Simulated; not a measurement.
Structure: LiC (Immm) from a database structure, at its r2SCAN minimum. The symmetry is Immm (No. 71, orthorhombic); conventional cell a = 3.611 Å, b = 4.822 Å, c = 5.358 Å, 11.66 Å³ an atom. Around Li lie 6 C at 2.20–2.37 Å; around C lie 1 C at 1.25 Å and 6 Li at 2.20–2.37 Å.

```
Li C
1.0
    -1.80540    2.41098    2.67887
     1.80540   -2.41098    2.67887
     1.80540    2.41098   -2.67887
Li C
2 2
Cartesian
  0.0000 2.4110 1.2791
  1.8054 0.0000 1.3997
  0.0000 4.1973 0.0000
  0.0000 0.6247 0.0000
```

3 runs of the program on this cell differ in the functional (and in the settings that go with it). Levels are in eV from each run's valence top; v1 is the last filled band, c1 the first empty one.

Run A, mean stress +1.2 GPa (compression positive):
```tsv
point	v2	v1	c1	c2
Γ	-0.41	-0.30	3.33	6.53
X	-1.15	-0.85	7.22	7.75
F₂	-1.90	-0.67	6.17	6.89
```

Run B, mean stress -1.0 GPa (compression positive):
```tsv
point	v2	v1	c1	c2
Γ	-0.10	0.00	5.88	9.56
X	-1.03	-0.98	9.67	11.06
F₂	-1.85	-0.85	9.09	9.54
```

Run C, mean stress 0.0 GPa (compression positive):
```tsv
point	v2	v1	c1	c2
Γ	-0.34	-0.22	3.76	7.01
X	-1.10	-0.87	7.79	8.35
F₂	-1.89	-0.69	6.65	7.45
```

**Question.** Match the runs to PBE, r2SCAN, DDH-PBE0.

**Answer.** A is PBE, B is DDH-PBE0, C is r2SCAN. In order of the gap: PBE 3.33, r2SCAN 3.76, DDH-PBE0 5.88 eV. The stress vanishes for r2SCAN, which relaxed the cell.

Calculated for a static, non-magnetic cell.

The stress of a hybrid is loosely converged in these runs.

The meshes of the hybrids are coarse, so their gaps aren't converged to the digits shown.

Run times: 6 timed runs behind this (inputs of 4 atoms) needed 1.6 s to 2.3 min of wall time each (median 7.6 s), on 2 threads of AMD EPYC 7R13 (Zen 3), plus one NVIDIA H100 GPU for one of the runs. Among them: PBE band structure, 1.6 s on 2 threads; r2SCAN single point, 3.1 s on 2 threads; PBE relaxation, 5.7 s on 2 threads; r2SCAN relaxation, 9.5 s on 2 threads. The times give a sense of scale, and aren't a controlled comparison. The hosts were shared, and the program was a development build.
